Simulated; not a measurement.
# Ta₂O₅: do the settings matter for the field gradients?

Cell: a Materials Project structure (computed, not necessarily an observed phase).

Space group Cm (No. 8); a = 12.6606, b = 6.9987, c = 7.1618 Å, β = 121.89°.

```csv
site,Wyckoff,site symmetry,x,y,z
Ta1,4b,1,0.5142,0.7361,0.9848
Ta2,2a,m,0.7882,0.0000,0.0252
Ta4,2a,m,0.7406,0.0000,0.4723
Ta5,2a,m,0.3082,0.0000,0.5718
Ta6,2a,m,0.2440,0.0000,0.9785
O7,2a,m,0.9620,0.0000,0.0796
O8,2a,m,0.8324,0.0000,0.3215
O9,4b,1,0.3627,0.7309,0.6499
O10,4b,1,0.6634,0.7917,0.9648
O11,4b,1,0.3644,0.7993,0.0305
O12,2a,m,0.7143,0.0000,0.7063
O13,4b,1,0.6236,0.8049,0.2885
O14,2a,m,0.4722,0.0000,0.8634
O15,2a,m,0.2792,0.0000,0.2851
O20,2a,m,0.1931,0.0000,0.6584
O21,2a,m,0.0594,0.0000,0.8802
```

One atom of each set is listed; the run and its k-mesh use a cell of 21 atoms with edges of 7.23, 7.23, 7.16 Å.

Reference run. Computed with an electronic-structure code: DFT, PBE, plane waves and PAW (field gradients read without the response of the frozen cores, which leaves them typically 4 to 6 % off), scalar-relativistic, 420 eV cutoff, Γ-centred 4×4×4 k-points, Fermi–Dirac smearing 0.02 eV.

Task: The input is changed as follows: `scf.initial_density.chi_scale`: not typed → 0.0; `basis.ecutwfc`: not typed → 25.7 Ry. What happens to V_zz (10²¹ V/m²) and η?

Result: 

```json
{"site": "Ta1", "V_zz reference": "12.94", "η reference": "0.81", "V_zz changed": "12.91", "η changed": "0.81"}
{"site": "Ta4", "V_zz reference": "-33.7", "η reference": "0.27", "V_zz changed": "-33.8", "η changed": "0.27"}
{"site": "Ta5", "V_zz reference": "37.7", "η reference": "0.71", "V_zz changed": "37.7", "η changed": "0.71"}
{"site": "O7", "V_zz reference": "1.93", "η reference": "0.34", "V_zz changed": "1.90", "η changed": "0.33"}
{"site": "O8", "V_zz reference": "-0.64", "η reference": "0.15", "V_zz changed": "-0.64", "η changed": "0.12"}
{"site": "O9", "V_zz reference": "-4.20", "η reference": "0.29", "V_zz changed": "-4.12", "η changed": "0.29"}
{"site": "O10", "V_zz reference": "-3.86", "η reference": "0.82", "V_zz changed": "-3.78", "η changed": "0.81"}
{"site": "O11", "V_zz reference": "3.05", "η reference": "0.85", "V_zz changed": "2.99", "η changed": "0.86"}
{"site": "O13", "V_zz reference": "-3.07", "η reference": "0.37", "V_zz changed": "-3.03", "η changed": "0.37"}
{"site": "O14", "V_zz reference": "-5.41", "η reference": "0.18", "V_zz changed": "-5.29", "η changed": "0.18"}
{"site": "O20", "V_zz reference": "3.36", "η reference": "0.33", "V_zz changed": "3.30", "η changed": "0.33"}
{"site": "O21", "V_zz reference": "-1.88", "η reference": "0.73", "V_zz changed": "-1.83", "η changed": "0.74"}
```

The largest change of V_zz is on O14, from -5.41 to -5.29. In per cent, |V_zz| changes by 0 on Ta, -3 to 0 on O (all sites that start above 0.5). The table leaves out 4 of the 16 sites, with |V_zz| up to 41.19; their tensors move by 0.05 at most along any direction. The statements above cover all sites. SCF iterations: 10 and 13. New warnings: cutoff below recommended. In the changed run the cutoff of 350 eV lies below the one recommended for these PAW files, yet the gradients stay close to the reference.

On the reference run: Without spin–orbit coupling the gradients at and beside Ta can be off by some per cent, at some sites by more.

Of two timed runs behind this (inputs of 21 atoms), the shorter needed 77 s of wall time and the longer 1.9 min, on one thread of Intel Xeon Platinum 8259CL (Skylake/Cascade Lake). Launch command: `dft run input.yaml --threads 1 --pin off --max-ram 3072MiB --backend cpu --events-out ev --progress --plain --runs-dir out`. The hosts were shared, so the times are rough. The program was a development build.
